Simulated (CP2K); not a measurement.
Crystal: NbIr.

```
CELL_PARAMETERS angstrom
2.85035 0.00000 0.00000
0.00000 2.85035 0.00000
0.00000 0.00000 3.86100
ATOMIC_POSITIONS crystal
Ir 0.00000 0.00000 0.00000
Nb 0.50000 0.50000 0.50000
```

- Program: CP2K 2026.2
- Task: single point
- Functional: PBE
- Potentials or basis: POTENTIAL_UZH Ir GTH-PBE-q17, Nb GTH-PBE-q13; TZVP-MOLOPT-PBE-GTH basis
- Density cutoff: 6123 eV
- k mesh: 9 × 9 × 7
- Occupations: fermi-dirac, width 0.05 eV
- Spin: no spin polarisation

On this cell: pressure 7.2 GPa; largest force under 0.003 eV/Å; band gap on the k mesh none (metal or under the smearing width).

The same run follows on a disturbed copy (atoms moved at random, drawn with an rms of 0.05 Å):

```
Ir Nb
1.0
     2.85035    0.00000    0.00000
     0.00000    2.85035    0.00000
     0.00000    0.00000    3.86100
Ir Nb
1 1
Direct
  0.00211 0.99702 0.99892
  0.50037 0.51114 0.49203
```

Problem. What changes?

Solution. The energy (extrapolated to zero smearing) moves by +4.1 meV/atom; pressure 7.4 GPa; largest force 0.353 eV/Å; band gap on the k mesh none (metal or under the smearing width).

Forces on the atoms (eV/Å):
```
Ir  -0.027  0.216 -0.278
Nb   0.027 -0.217  0.278
```

Stress tensor (GPa, compression positive):
```
 6.44  0.00  0.02
 0.00  6.39 -0.19
 0.02 -0.19  9.38
```

Caveats: the basis of atomic orbitals isn't converged, which shifts pressures, moduli and gaps.

Of two timed runs behind this (PBE single point; inputs of 2 atoms), the shorter took 83 s of wall time and the longer 2.2 min, on 2 threads of Arm Neoverse V1. Launch command: `OMP_NUM_THREADS=2 cp2k.psmp -i nbir_scf.inp -o nbir_scf.out`. The hosts were shared with other jobs.
